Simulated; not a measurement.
**BeS under changes of volume**

One of the cells (14.261 Å³/atom); the others are scaled copies at fixed shape and fractional positions:

```
S Be
1.0
     0.00000    2.42500    2.42500
     2.42500    0.00000    2.42500
     2.42500    2.42500    0.00000
S Be
1 1
Direct
  0.75000 0.75000 0.75000
  0.00000 0.00000 0.00000
```

* Program: an electronic-structure code
* Functional: r2SCAN
* Potentials or basis: all-electron LAPW, scalar-relativistic
* Cutoff: 225 eV (chosen from the basis error)
* Basis error allowed: 0.001 eV/atom
* k mesh: 9 × 9 × 9
* Occupations: fermi-dirac, width 0.05 eV
* Spin: no spin polarisation

```csv
volume (Å³/atom),energy over the lowest point (meV/atom),pressure (GPa),gap on the mesh (eV)
13.405,24.60,8.2,3.52
13.690,12.27,5.7,3.57
13.975,4.32,3.3,3.62
14.261,?,?,?
14.546,0.00,-0.8,3.70
14.831,2.95,-2.5,3.74
15.116,8.91,-4.1,3.78
```

Question: What does the run at 14.261 Å³/atom give?

Answer: Energy over the lowest point 0.35 meV/atom; pressure 1.2 GPa; gap on the mesh 3.66 eV.

Worked out: A Birch-Murnaghan fit of order 3 (a polynomial in V^(-2/3)) to the other rows has its minimum at 14.43 Å³/atom with B0 = V·E''(V) = 97 GPa and B' = 3.8. It gives 0.34 meV/atom at 14.261 Å³/atom, against the run's 0.35, and -dE/dV = 1.2 GPa, against 1.2. A straight line through the other rows of the gap, of slope 2.14 eV per unit of ln V, gives 3.66 eV, against the run's 3.66.

Energies are extrapolated to zero smearing.

Caveats: an odd mesh through Γ misses points on the zone boundary, where band edges often lie.

Time and hardware: 7 timed runs behind this (r2SCAN single point; inputs of 2 atoms) took 9.3 to 9.5 s of wall time each (median 9.4 s), on one thread of Arm Neoverse N1. Launch command: `dft run input.yaml --threads 1 --pin off --max-ram 3072MiB --backend cpu --events-out ev --progress --plain --runs-dir out`. The hosts were shared with other jobs. The program was a development build.
